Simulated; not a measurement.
**Energy ranking of MnPd structures**

These are results of DFT PBE, scalar-relativistic, plane waves, PAW, not measurements. All cells share a 420 eV cutoff and Γ-centred k meshes spaced at most 0.3 Å⁻¹ (0.19 for metals, 2π included).

All energies are static (0 K, no zero-point motion). The comparison covers the computed candidates alone. For metals, differences of a few meV/atom aren't resolved. Magnetic atoms first started from parallel or listed moments, and other orders weren't tried. The functional can misorder magnetic and non-magnetic phases.

```tsv
#	started from	space group	atoms	V (Å³/atom)	ΔE (meV/atom)	gap on mesh (eV)	net m per atom / largest site m (μB)
1	database cell	P4/mmm (No. 123)	2	15.2	0	0.00	2.22 / 3.95
2	database cell	Pm-3m (No. 221)	2	15.2	2	0.00	2.25 / 3.98
```

The first two are tied within the noise. The first: Space group P4/mmm (No. 123), tetragonal, a = 3.010 Å, c = 3.350 Å. Around Mn lie 8 Pd at 2.71 Å, 4 Mn at 3.01 Å and 2 Mn at 3.35 Å; Pd is coordinated by 8 Mn at 2.71 Å, 4 Pd at 3.01 Å and 2 Pd at 3.35 Å. Its energy against the elements is -0.16 eV/atom. The zero of energy is the lowest elemental structures computed at the same level; no fitted shifts are applied.

Space group P4/mmm (No. 123). a = 3.010 Å, b = 3.010 Å, c = 3.350 Å, α = 90.00°, β = 90.00°, γ = 90.00°
```csv
atom,site,symmetry,x,y,z
Mn,1a,4/mmm,0.0000,0.0000,0.0000
Pd,1d,4/mmm,0.5000,0.5000,0.5000
```

The second: Space group Pm-3m (No. 221), cubic, a = 3.124 Å. Mn is coordinated by 8 Pd at 2.71 Å and 6 Mn at 3.12 Å; around Pd lie 8 Mn at 2.71 Å and 6 Pd at 3.12 Å.

Timing: 9 of the runs behind this took 4.3 s to 6.6 min of wall time each (median 96 s), on 1 to 10 threads of various AMD EPYC, Arm Neoverse and Intel Xeon processors (where recorded). Launch command of the longest: `dft run input.yaml --threads 1 --pin off --max-ram 2560MiB --backend cpu --events-out ev --progress --plain --runs-dir out`. Some hosts were shared, so the times are rough. The program was a development build.
